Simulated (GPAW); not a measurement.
The system is TiTe2.

```xyz
3
Lattice="3.7770 0.0000 0.0000 -1.8885 3.2710 0.0000 0.0000 0.0000 6.4980" Properties=species:S:1:pos:R:3 pbc="T T T"
Te    0.0000    2.1807    4.7903
Te    1.8885    1.0903    1.7077
Ti    0.0000    0.0000    0.0000
```

| Item | Value |
| --- | --- |
| Program | GPAW 26.7.0 |
| Task | relaxation of cell and atoms |
| Functional | PBE |
| Dispersion | D3(BJ) |
| Potentials or basis | GPAW PAW data sets (gpaw-data 1.2.1) |
| Cutoff | 600 eV |
| Basis | pw |
| k mesh | 6 × 6 × 3 |
| Occupations | fermi-dirac, width 0.05 eV |
| Spin | no spin polarisation |

At the start: pressure -2.5 GPa; volume 26.76 Å³/atom.

**Question.** Where does the relaxation end?

**Answer.** Over 10 steps the energy falls by 12.2 meV/atom and the volume is 25.02 Å³/atom (-6.5 %); space group P-3m1 (No. 164, to 0.05 Å).

The path:
| step | energy change (eV) | largest force (eV/Å) | pressure (GPa) | volume (Å³) |
| --- | --- | --- | --- | --- |
| 1 | 0.0000 | 0.0443 | -2.51 | 80.28 |
| 2 | -0.0065 | 0.0121 | -2.14 | 79.80 |
| 3 | -0.0223 | 0.2975 | -0.02 | 77.19 |
| 4 | -0.0243 | 0.2810 | 0.03 | 76.96 |
| 5 | -0.0337 | 0.0070 | 0.12 | 75.03 |
| 6 | -0.0342 | 0.0025 | 0.01 | 75.17 |
| 7 | -0.0356 | 0.0097 | -0.19 | 75.41 |
| 8 | -0.0365 | 0.0147 | -0.26 | 75.43 |
| 9 | -0.0369 | 0.0092 | -0.15 | 75.22 |
| 10 | -0.0367 | 0.0024 | -0.03 | 75.06 |

Final structure:
```cif
data_structure
_symmetry_space_group_name_H-M 'P 1'
_symmetry_Int_Tables_number 1
_cell_length_a 3.7122
_cell_length_b 3.7122
_cell_length_c 6.2891
_cell_angle_alpha 90.000
_cell_angle_beta 90.000
_cell_angle_gamma 120.000
_cell_volume 75.06
loop_
_atom_site_label
_atom_site_type_symbol
_atom_site_fract_x
_atom_site_fract_y
_atom_site_fract_z
_atom_site_occupancy
Te1 Te 0.33333 0.66667 0.72827 1
Te2 Te 0.66667 0.33333 0.27173 1
Ti1 Ti 0.00000 0.00000 0.00000 1
```

Caveat: the real-space grid changes only in steps as the cell moves.

Time and hardware: the PBE+D3(BJ) cell relaxation behind this (3 atoms in its input) took 3.5 min (wall time) on one thread of Arm Neoverse V1. The host was shared with other jobs.
